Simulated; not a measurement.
GaAs:

```
As Ga
1.0
     3.99359    0.00000    0.00000
    -1.99680    3.45855    0.00000
     0.00000    0.00000    6.58611
As Ga
2 2
Direct
  0.66667 0.33333 0.87402
  0.33333 0.66667 0.37402
  0.66667 0.33333 0.49998
  0.33333 0.66667 0.99998
```

Measurements of this composition are mostly on another form, of space group No. 216.

| Quantity | Value |
| --- | --- |
| Program | unnamed code |
| Task | relaxation of cell and atoms |
| Functional | BPBE |
| Potentials or basis | built-in PAW |
| Cutoff | 420 eV (not typed: the program's choice for these potentials) |
| k mesh | 8 × 8 × 4 |
| Occupations | fermi-dirac, width 0.05 eV |
| Spin | no spin polarisation |

At the start: volume 22.74 Å³/atom.

Where does the relaxation end?

It ends after 4 steps and the volume is 23.63 Å³/atom (+3.9 %); space group P6_3mc (No. 186, to 0.05 Å).

The path:
```csv
step,energy change (eV),largest force (eV/Å),volume (Å³)
1,0.0000,0.0135,90.97
2,-0.0264,0.0059,93.92
3,-0.0271,0.0006,94.51
4,-0.0278,0.0006,94.51
```

Final structure:
```
As Ga
1.0
     4.04592    0.00000    0.00000
    -2.02296    3.50387    0.00000
     0.00000    0.00000    6.66695
As Ga
2 2
Cartesian
  2.0230 1.1680 5.8273
  0.0000 2.3359 2.4938
  2.0230 1.1680 3.3331
  0.0000 2.3359 6.6666
```

Caveat: the plane-wave basis is chosen anew once the cell has moved, so the energies of steps on either side of that aren't comparable; the PAW data sets come from PBE, with cores solved anew for the run's functional, which leaves a small shift of forces and pressure.

Time and hardware: the BPBE cell relaxation behind this (4 atoms in its input) took 14 s (wall time) on 2 threads of Arm Neoverse V1, with a peak memory of 0.38 GiB. The command was `dft run input.yaml --threads 2 --pin off --max-ram 5120MiB --backend cpu --events-out ev --progress --plain --runs-dir out`. The host was shared, so the time is rough. The program was a development build.
